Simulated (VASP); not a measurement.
# ZrS (Fm-3m) in VASP: settings compared, part 3 of 3

VASP 6.6.1.

## (4) Relaxation of cell and atoms, PBE

File INCAR:

```
PREC = Accurate ; ENCUT = 900
EDIFF = 1E-6 ; ISMEAR = -1
SIGMA = 0.05 ; LREAL = False
LASPH = True ; NELM = 60
ALGO = Normal ; ISIF = 3
LWAVE = False ; LCHARG = False
GGA = PE ; IBRION = 2
NSW = 40 ; EDIFFG = -0.005
```

File KPOINTS:

```
regular mesh
0
Gamma
  9 9 9
```

File POSCAR:

```
ZrS
1.0
    0.0000000000      2.6250000000      2.6250000000
    2.6250000000      0.0000000000      2.6250000000
    2.6250000000      2.6250000000      0.0000000000
Zr S
1 1
Direct
    0.0000000000      0.0000000000      0.0000000000
    0.5000000000      0.5000000000      0.5000000000
```

Potentials or basis: VASP PAW PBE potentials, release 54 (Zr_sv, S).

Command:

```bash
$ cat potpaw_PBE.54/Zr_sv/POTCAR potpaw_PBE.54/S/POTCAR > POTCAR
$ mpirun -np 1 vasp_std > vasp.out
```

OUTCAR:

```text
PREC = Accurate
   ENCUT = 900
   EDIFF = 1E-6
   ISMEAR = -1
   LREAL = False
   LASPH = True
   NELM = 60
   ISIF = 3
   GGA = PE
   IBRION = 2
   NSW = 40
   EDIFFG = -0.005

 ion  position               nearest neighbor table
   1  0.000  0.000  0.000-   2 2.62   2 2.62   2 2.62   2 2.62   2 2.62   2 2.62
   2  0.500  0.500  0.500-   1 2.62   1 2.62   1 2.62   1 2.62   1 2.62   1 2.62

  LATTYP: Found a face centered cubic cell.
 ALAT       =     5.2500000000

  Lattice vectors:

 A1 = (   0.0000000000,   2.6250000000,   2.6250000000)
 A2 = (   2.6250000000,   0.0000000000,   2.6250000000)
 A3 = (   2.6250000000,   2.6250000000,   0.0000000000)

Analysis of symmetry for initial positions (statically):
=====================================================================
 Subroutine PRICEL returns:
 Original cell was already a primitive cell.

 Routine SETGRP: Setting up the symmetry group for a
 face centered cubic supercell.

 Subroutine GETGRP returns: Found 48 space group operations
 (whereof 48 operations were pure point group operations)
 out of a pool of 48 trial point group operations.

The static configuration has the point symmetry O_h .

Analysis of symmetry for dynamics (positions and initial velocities):
=====================================================================
 Subroutine PRICEL returns:
 Original cell was already a primitive cell.

 Routine SETGRP: Setting up the symmetry group for a
 face centered cubic supercell.

 Subroutine GETGRP returns: Found 48 space group operations
 (whereof 48 operations were pure point group operations)
 out of a pool of 48 trial point group operations.

The dynamic configuration has the point symmetry O_h .

 Subroutine INISYM returns: Found 48 space group operations
 (whereof 48 operations are pure point group operations),
 and found     1 'primitive' translations

----------------------------------------------------------------------------------------
[... 137 lines left out ...]
  ext. energy  EPLUGINS =         0.00000000
  ---------------------------------------------------
  free energy    TOTEN  =       -15.40964155 eV

  energy without entropy =      -15.39772089  energy(sigma->0) =      -15.40368122

------------------------ aborting loop because EDIFF is reached ----------------------------------------

  FORCE on cell =-STRESS in cart. coord.  units (eV):
  Direction    XX          YY          ZZ          XY          YZ          ZX
  --------------------------------------------------------------------------------------
  -------------------------------------------------------------------------------------
  Total       -0.3541539     -0.3541539     -0.3541539      0.0000000      0.0000000     -0.0000000
  in kB      -15.6850044    -15.6850044    -15.6850044      0.0000000      0.0000000     -0.0000000
  external PRESSURE =     -15.6850044 kB  Pullay stress =       0.0000000 kB
[... 59 lines left out ...]
--------------------------------------- Ionic step        3  -------------------------------------------

 number of electron      18.0000000 magnetization

 Free energy of the ion-electron system (eV)
  ---------------------------------------------------
  ext. energy  EPLUGINS =         0.00000000
  ---------------------------------------------------
  free energy    TOTEN  =       -15.41178802 eV

  energy without entropy =      -15.40012850  energy(sigma->0) =      -15.40595826

 E-fermi :  10.8289     XC(G=0): -11.3766

 val. band max:       10.7401867131   @ k =   0.4444   0.1111   0.0000
 cond. band min:      10.8575872869   @ k =  -0.4444   0.2222   0.1111
 fundamental gap:      0.1174005738
 Fermi energy:        10.8288712956

 k-point     1 :       0.0000    0.0000    0.0000
  band No.  band energies     occupation
      1     -39.1067      2.00000
      2     -17.0754      2.00000
      3     -17.0754      2.00000
      4     -17.0754      2.00000
      5      -5.0427      2.00000
      6       7.3131      2.00000
      7       7.3131      2.00000
      8       7.3131      2.00000
      9       9.5085      2.00000
     10       9.5085      2.00000
     11       9.5085      2.00000
     12      10.1925      1.99999
     13      10.1925      1.99999
[... 354 lines left out ...]
  band No.  band energies     occupation
      1     -39.0718      2.00000
      2     -17.3499      2.00000
      3     -17.1838      2.00000
      4     -17.1838      2.00000
      5      -4.1837      2.00000
      6       4.4786      2.00000
      7       6.3698      2.00000
      8       6.3698      2.00000
      9       7.4485      2.00000
     10      11.3501      0.00006
     11      13.2656      0.00000
     12      13.2656      0.00000
     13      14.0413      0.00000

 [... further k-points ...]

------------------------ aborting loop because EDIFF is reached ----------------------------------------

  FORCE on cell =-STRESS in cart. coord.  units (eV):
  Direction    XX          YY          ZZ          XY          YZ          ZX
  --------------------------------------------------------------------------------------
  -------------------------------------------------------------------------------------
  Total       -0.0001234     -0.0001234     -0.0001234      0.0000000      0.0000000      0.0000000
  in kB       -0.0055332     -0.0055332     -0.0055332      0.0000000      0.0000000      0.0000000
  external PRESSURE =      -0.0055332 kB  Pullay stress =       0.0000000 kB
[... 17 lines left out ...]
  FREE ENERGIE OF THE ION-ELECTRON SYSTEM (eV)
  ---------------------------------------------------
  free  energy   TOTEN  =       -15.4117880223 eV

  energy  without entropy=      -15.4001284987  energy(sigma->0) =      -15.40595826

 reached required accuracy - stopping structural energy minimisation
```

Run time: 77 s. Hardware: 1 thread of Intel Xeon Platinum 8375C at 2.90GHz (Ice Lake), shared host; peak memory 0.23 GiB.

Results:

* Free energy: -15.4118 eV
* Relaxed volume: 17.87 Å³/atom
* Relaxed cell: a = 3.697 Å, b = 3.697 Å, c = 3.697 Å, α = 60.00°, β = 60.00°, γ = 60.00°
* Space group after relaxing (to 0.05 Å): Fm-3m (No. 225)
* Energy gained by relaxing: 1.1 meV/atom
* Ionic steps: 3
* Pressure after relaxing: 0.0 GPa

The path:
| step | energy change (eV) | largest force (eV/Å) | pressure (GPa) | volume (Å³) |
| --- | --- | --- | --- | --- |
| 1 | 0.0000 | 0.0000 | -1.57 | 36.18 |
| 2 | 0.0007 | 0.0000 | 1.87 | 35.26 |
| 3 | -0.0021 | 0.0000 | 0.00 | 35.74 |

Final structure:
```cif
data_structure
_symmetry_space_group_name_H-M 'P 1'
_symmetry_Int_Tables_number 1
_cell_length_a 3.6975
_cell_length_b 3.6975
_cell_length_c 3.6975
_cell_angle_alpha 60.000
_cell_angle_beta 60.000
_cell_angle_gamma 60.000
_cell_volume 35.74
loop_
_atom_site_label
_atom_site_type_symbol
_atom_site_fract_x
_atom_site_fract_y
_atom_site_fract_z
_atom_site_occupancy
Zr1 Zr 0.00000 0.00000 0.00000 1
S1 S 0.50000 0.50000 0.50000 1
```

Caveat: the bands computed are all filled at some k points, so no gap is given.

## (5) Relaxation of cell and atoms, PBE

INCAR is that of step 4.

KPOINTS is that of step 4.

POSCAR is that of step 4.

Command:

```bash
$ cat potpaw_PBE.54/Zr_sv/POTCAR potpaw_PBE.54/S/POTCAR > POTCAR
$ mpirun -np 1 vasp_std > vasp.out
```

Run time: 78 s. Hardware: 1 thread of Intel Xeon Platinum 8375C at 2.90GHz (Ice Lake), shared host; peak memory 0.23 GiB.

It converged, with:

```yaml
Free_energy: -15.4118 eV
Relaxed_volume: 17.87 Å³/atom
Relaxed_cell: a = 3.697 Å, b = 3.697 Å, c = 3.697 Å, α = 60.00°, β = 60.00°, γ = 60.00°
Space_group_after_relaxing_to_0.05_Å: Fm-3m (No. 225)
Energy_gained_by_relaxing: 1.1 meV/atom
Ionic_steps: 3
Pressure_after_relaxing: 0.0 GPa
```

The path:
```
step  energy change (eV)  largest force (eV/Å)  pressure (GPa)  volume (Å³)
   1              0.0000                0.0000           -1.57        36.18
   2              0.0007                0.0000            1.87        35.26
   3             -0.0021                0.0000            0.00        35.74
```

Final structure:
```
CELL_PARAMETERS angstrom
0.00000 2.61451 2.61451
2.61451 0.00000 2.61451
2.61451 2.61451 0.00000
ATOMIC_POSITIONS crystal
Zr 0.00000 0.00000 0.00000
S 0.50000 0.50000 0.50000
```

Levels at points of the mesh, in eV from the Fermi level:
```csv
k point,band 7,band 8,band 9,band 10,band 11,band 12
"(0.00, 0.00, 0.00)",-3.52,-3.52,-1.32,-1.32,-1.32,-0.64
```

Caveat: the bands computed are all filled at some k points, so no gap is given.

## (6) Single point, PBEsol

File INCAR:

```
  PREC = Accurate
  ENCUT = 520
  EDIFF = 1E-6
  ISMEAR = 0
  SIGMA = 0.05
  LREAL = F
  LASPH = T
  NELM = 80
  ALGO = Normal
  ISIF = 2
  LWAVE = F
  LCHARG = T
  GGA = PS
  LELF = T
  LVHAR = T
  NBANDS = 16
```

File KPOINTS:

```
Automatic mesh
0
Gamma
  9 9 9
```

POSCAR is that of step 5.

Potentials or basis: VASP PAW PBE potentials, release 64 (Zr_sv, S).

Command:

```bash
$ cat potpaw_PBE.64/Zr_sv/POTCAR potpaw_PBE.64/S/POTCAR > POTCAR
$ mpirun -np 1 vasp_std > vasp.out
```

Wall time 36 s (1 thread of AMD EPYC 7R43 (Zen 3), shared host); peak memory 0.13 GiB.

Results (log left out):

| Property | Result |
| --- | --- |
| Free energy | -16.4757 eV |
| Pressure | -6.3 GPa |
| Band gap on the k mesh | none (metal or under the smearing width) |

Levels at points of the mesh, in eV from the Fermi level:
| k point | band 6 | band 7 | band 8 | band 9 | band 10 | band 11 | band 12 | band 13 |
| --- | --- | --- | --- | --- | --- | --- | --- | --- |
| (0.00, 0.00, 0.00) | -3.47 | -3.47 | -3.47 | -1.31 | -1.31 | -1.31 | -0.64 | -0.64 |

Caveat: the PAW data sets were made with another functional, which shifts forces and pressure a little.

## (7) The reference run

An earlier run on the cell as given: functional PBEsol; potentials or basis VASP PAW PBE potentials, release 64 (Zr_sv, S); cutoff 520 eV; k mesh 9 × 9 × 9; occupations fermi-dirac, width 0.05 eV; no spin polarisation.

- Pressure: -6.3 GPa
- Band gap on the k mesh: none (metal or under the smearing width)

## (8) The runs side by side

| task | level | potentials or basis | cell | cutoff (eV) | smearing | ladder | gap on the mesh (eV) | pressure (GPa) | relaxed volume (Å³/atom) |
| --- | --- | --- | --- | --- | --- | --- | --- | --- | --- |
| relaxation of cell and atoms | PBE | VASP PAW PBE potentials, release 64 (Zr_sv_GW, S_GW) | relaxed | 900 | fermi-dirac 0.05 eV | - | - | 0.0 | 17.86 |
| relaxation of cell and atoms | PBE | VASP PAW PBE potentials, release 64 (Zr_sv, S_h) | relaxed | 900 | fermi-dirac 0.05 eV | - | - | 0.0 | 17.88 |
| relaxation of cell and atoms | PBE | VASP PAW PBE potentials, release 54 (Zr_sv, S) | relaxed | 900 | fermi-dirac 0.05 eV | - | - | 0.0 | 17.87 |
| single point | PBEsol | VASP PAW PBE potentials, release 64 (Zr_sv, S) | as given | 520 | gaussian 0.05 eV | - | none | -6.3 | - |
| single point | PBEsol | VASP PAW PBE potentials, release 64 (Zr_sv, S) | as given | 520 | fermi-dirac 0.05 eV | free | none | -6.3 | - |

Alike in all rows: no spin polarisation; k mesh 9 × 9 × 9.

Caveats: the bands computed are all filled at some k points, so no gap is given (some runs); the PAW data sets were made with another functional, which shifts forces and pressure a little (some runs).

Absolute energies hang on the potentials; compare differences alone.
